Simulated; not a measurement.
The calculation used DFT PBE, scalar-relativistic, plane waves, PAW. Cutoff 420 eV, Γ-centred meshes of about 0.25 Å⁻¹ or finer for metals and 0.3 Å⁻¹ for insulators (2π included), Gaussian smearing. No spin polarisation.

All energies are static (0 K, no zero-point motion).

Two forms of BaNaH₃Pd were relaxed alike.

1.

```cif
data_structure
_symmetry_space_group_name_H-M 'Pmmn:1'
_symmetry_Int_Tables_number 59
_cell_length_a 4.3468
_cell_length_b 5.6072
_cell_length_c 8.3206
_cell_angle_alpha 90.000
_cell_angle_beta 90.000
_cell_angle_gamma 90.000
_cell_volume 202.80
loop_
_atom_site_label
_atom_site_type_symbol
_atom_site_symmetry_multiplicity
_atom_site_Wyckoff_symbol
_atom_site_fract_x
_atom_site_fract_y
_atom_site_fract_z
_atom_site_occupancy
Na1 Na 2 b 0.50000 0.00000 0.98182 1
Ba1 Ba 2 a 0.00000 0.00000 0.37117 1
H1 H 4 e 0.00000 0.70382 0.77747 1
H2 H 2 b 0.50000 0.00000 0.58285 1
Pd1 Pd 2 a 0.00000 0.00000 0.75735 1
```

2.

```cif
data_structure
_symmetry_space_group_name_H-M 'Cmc2_1'
_symmetry_Int_Tables_number 36
_cell_length_a 5.7026
_cell_length_b 7.5434
_cell_length_c 9.6646
_cell_angle_alpha 90.000
_cell_angle_beta 90.000
_cell_angle_gamma 90.000
_cell_volume 415.74
loop_
_atom_site_label
_atom_site_type_symbol
_atom_site_symmetry_multiplicity
_atom_site_Wyckoff_symbol
_atom_site_fract_x
_atom_site_fract_y
_atom_site_fract_z
_atom_site_occupancy
Na1 Na 4 a 0.50000 0.64474 0.70004 1
Ba1 Ba 4 a 0.50000 0.93780 0.98939 1
H1 H 8 b 0.77673 0.14979 0.17492 1
H2 H 4 a 0.50000 0.70663 0.46753 1
Pd1 Pd 4 a 0.50000 0.30554 0.79280 1
```

Question: Which is lower in energy, and by how much?

Answer: They are level within the accuracy (3 meV/atom apart, with cell 1 the lower in these runs). Cell 1 has space group Pmmn (No. 59), 16.9 Å³/atom and a gap of 0.46 eV on its mesh; cell 2 has space group Cmc2_1 (No. 36), 17.3 Å³/atom and no gap. Counting H atoms around Ba, Na and Pd (those within 1.25 times the shortest such distance or 1.15 times the sum of covalent radii, 1.27 where that leaves under three; a plus sign parts nearer from farther groups), cell 1 has Ba 8, Na 2, Pd 2 and cell 2 has Ba 7, Na 3+2, Pd 3. In cell 1, around Na lie 2 H at 2.31 Å, 2 Pd at 2.87 Å, 5 H at 3.22–3.32 Å, 2 Pd at 3.55 Å, 4 Na at 3.56 Å and 4 Ba at 3.90–4.06 Å; Ba has 8 H at 2.75–2.83 Å, 1 Pd at 3.21 Å, 4 Pd at 3.71 Å, 2 H at 3.77 Å and 4 Na at 3.90–4.06 Å; H on a site of symmetry m has 1 Pd at 1.67 Å, 1 H at 2.29 Å, 1 Na at 2.31 Å, 2 Ba at 2.75 Å, 4 H at 3.18–3.32 Å and 2 Na at 3.22 Å; Pd is surrounded by 2 H at 1.67 Å, 2 H at 2.61 Å, 2 Na at 2.87 Å, 1 Ba at 3.21 Å, 2 Na at 3.55 Å and 4 Ba at 3.71 Å; 1 more site not described. In cell 2, Na has 3 H at 2.23–2.30 Å, 2 H at 2.57 Å, 1 Pd at 2.71 Å, 2 Pd at 3.23 Å, 4 Ba at 3.56–3.75 Å and 1 H at 3.70 Å; around Ba lie 1 H at 2.69 Å, 2 H at 2.87 Å, 4 H at 3.06–3.09 Å, 4 Pd at 3.36–3.57 Å, 2 H at 3.49 Å and 4 Na at 3.56–3.75 Å; H on a site of symmetry 1 is surrounded by 1 Pd at 1.74 Å, 1 Na at 2.23 Å, 1 H at 2.55 Å, 1 Na at 2.57 Å, 1 H at 2.77 Å, 1 Ba at 2.87 Å and 1 Ba at 3.09 Å; around Pd lie 3 H at 1.69–1.74 Å, 1 Na at 2.71 Å, 2 Na at 3.23 Å and 4 Ba at 3.36–3.57 Å; 1 more site not described. Both come from trial cells of a structure search. A measured cell (COD), relaxed alike to P6_3/mmc, lies 72 meV/atom below the lower of the two.

The k mesh leaves some 4 meV/atom of noise in the energy of each metallic cell. Kohn–Sham gaps at this level usually fall short of measured ones. With hydrogen, zero-point motion can shift such differences by 10 meV/atom or more. Trial moments fell under 0.15 μB along the way in Cmc2_1; another start might hold them. With atoms moved at random, cell 1 went lower on a coarse mesh, which no converged run confirmed. Other cells relaxed within their symmetry can be saddle points.

Wall-clock times with 12 atoms in the input, where recorded: PBE single point, 45 s; PBE cell relaxation (3 runs), 33 s to 8.8 min each. They ran on one thread of Intel Xeon Platinum 8488C (Sapphire Rapids). Launch command: `dft run input.yaml --threads 1 --pin off --max-ram 2560MiB --backend cpu --events-out ev --progress --plain --runs-dir out`. The times give a sense of scale, and aren't a controlled comparison. The hosts were shared, so the times are rough. The program was a development build.
